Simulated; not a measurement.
# MgI2 under changes of volume

One of the cells (34.041 Å³/atom); the others are scaled copies at fixed shape and fractional positions:

```
I Mg
1.0
     4.14000    0.00000    0.00000
    -2.07000    3.58535    0.00000
     0.00000    0.00000    6.88000
I Mg
2 1
Direct
  0.66667 0.33333 0.75000
  0.33333 0.66667 0.25000
  0.00000 0.00000 0.00000
```

```yaml
Program: an electronic-structure code
Functional: PBEsol
Potentials_or_basis: all-electron LAPW, scalar-relativistic
Cutoff: 153 eV (chosen from the basis error)
Basis_error_allowed: 0.002 eV/atom
k_mesh: 8 × 8 × 4
Occupations: fermi-dirac, width 0.05 eV
Spin: no spin polarisation
```

```tsv
volume (Å³/atom)	energy over the lowest point (meV/atom)	pressure (GPa)	gap on the mesh (eV)	largest force (eV/Å)
31.998	?	?	?	?
32.679	0.43	0.4	3.47	0.116
33.360	0.00	-0.2	3.46	0.209
34.041	2.23	-0.8	3.44	0.296
34.722	6.87	-1.3	3.41	0.376
35.402	13.62	-1.8	3.37	0.451
36.083	22.25	-2.2	3.29	0.520
```

What does the run at 31.998 Å³/atom give?

Energy over the lowest point 3.84 meV/atom; pressure 1.2 GPa; gap on the mesh 3.48 eV; largest force 0.016 eV/Å.

Worked out: A Birch-Murnaghan fit of order 3 (a polynomial in V^(-2/3)) to the other rows has its minimum at 33.12 Å³/atom with B0 = V·E''(V) = 32 GPa and B' = 4.7 at fixed shape and positions, which overstates the stiffness. It gives 3.90 meV/atom at 31.998 Å³/atom, against the run's 3.84, and -dE/dV = 1.2 GPa, against 1.2. A parabola through the other rows of the gap, of slope 1.15 eV per unit of ln V there, extrapolates to 3.45 eV, against the run's 3.48.

Energies are extrapolated to zero smearing.

Caveats: spin-orbit coupling is left out, which moves the levels of the heavy elements; the cell's inner coordinates are idealised or old, which leaves forces on the atoms; this functional lacks dispersion, which binds the layers, so the pressure and a relaxed spacing across them are unreliable.

A mesh can miss the band edges.

Cost: 7 timed runs behind this (PBEsol single point; inputs of 3 atoms) took 6.5 to 7.4 s of wall time each (median 6.6 s), on 2 threads of Arm Neoverse V2. Launch command: `dft run input.yaml --threads 2 --pin off --max-ram 6144MiB --backend cpu --events-out ev --progress --plain --runs-dir out`. The hosts were shared, and the program was a development build.
